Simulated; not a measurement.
## How settings move the elastic constants of Al3Cu

Theory: DFT PBE, scalar-relativistic, plane waves, PAW. Cutoff 420 eV, 16×16×6 k-points (Γ-centred), Fermi-Dirac smearing of 0.15 eV. No spin polarisation.

The cell, relaxed at this level:
```xyz
4
Lattice="2.8096 0.0000 0.0000 0.0000 2.8096 0.0000 0.0000 0.0000 7.6446" Properties=species:S:1:pos:R:3 pbc="T T T"
Al    0.0000    0.0000    3.8223
Al    1.4048    1.4048    1.7083
Al    1.4048    1.4048    5.9363
Cu    0.0000    0.0000    0.0000
```

In a metal, frequencies and elastic constants depend on the k mesh and the smearing, soft modes and shear constants most.

At these settings the run gives the elastic coefficients (GPa; two-point stencil, strain 0.002 and ions relaxed unless stated):
```csv
setting,C11,C12,C44,C33,C13,C66
reference run,131.3,90.2,41.0,165.2,55.7,35.1
```

Question: One thing at a time is changed: k mesh 5×5×2; cutoff 300 eV; occupations fermi-dirac, width 0.5 eV; cutoff 350 eV. What does each run give?

Answer:
| setting | C11 | C12 | C44 | C33 | C13 | C66 |
| --- | --- | --- | --- | --- | --- | --- |
| k mesh 5×5×2 | 211.0 | -10.3 | 99.2 | 166.3 | 69.8 | 17.2 |
| cutoff 300 eV | 132.0 | 88.0 | 44.0 | 171.6 | 58.5 | 31.7 |
| occupations fermi-dirac, width 0.5 eV | 144.6 | 71.5 | 34.7 | 150.6 | 60.0 | 41.8 |
| cutoff 350 eV | 131.9 | 89.5 | 41.2 | 165.3 | 55.9 | 34.8 |
The reference run stands for the crystal at ordinary settings. Below the recommended cutoff: cutoff 300 eV. Below the recommended cutoff: cutoff 350 eV.

Cost: 5 runs of about 38 core-minutes in all, on Arm Neoverse V1 (shared hosts).